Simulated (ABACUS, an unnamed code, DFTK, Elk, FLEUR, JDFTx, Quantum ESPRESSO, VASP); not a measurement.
Cs: programs and potentials compared

```xyz
1
Lattice="-3.1285 3.1285 3.1285 3.1285 -3.1285 3.1285 3.1285 3.1285 -3.1285" Properties=species:S:1:pos:R:3 pbc="T T T"
Cs    0.0000    0.0000    0.0000
```

Alike in all runs: task equation of state; functional PBE; k mesh 6 × 6 × 6; occupations fermi-dirac, width 0.05 eV; no spin polarisation; no spin-orbit coupling.

```tsv
program and potentials	plane-wave cutoff (eV)	notes	equilibrium volume (Å³/atom)	bulk modulus (GPa)
ABACUS, PseudoDojo NC SR 0.4.1 PBE standard, plane waves	680	-	117.37	1.9
JDFTx, PseudoDojo-SR-PBE-0.5-standard	680	-	117.37	1.9
unnamed code, all-electron LAPW, scalar-relativistic	-	-	117.44	1.9
unnamed code, unnamed-code PAW (earlier soft set)	420	-	117.42	1.9
FLEUR, all-electron, FLAPW	-	-	117.44	1.9
VASP, PBE PAW files Cs_sv, 520 eV	520	-	117.47	1.9
Elk, all-electron APW+lo, large basis	-	-	117.46	1.9
Quantum ESPRESSO, SSSP 1.3 efficiency PBE	748	-	117.40	1.9
DFTK, PseudoDojo SR PBE 0.4.1 standard (PBE)	789	-	?	?
```

Task: Estimate from the other rows what the run with DFTK, PseudoDojo SR PBE 0.4.1 standard (PBE) gave.

Result: Equilibrium volume 117.36 Å³/atom; bulk modulus 1.9 GPa. The other rows, which needn't bracket it: equilibrium volume 117.37 to 117.47; bulk modulus 1.9.

The unnamed code was a development build. The version of Quantum ESPRESSO was 7.5.
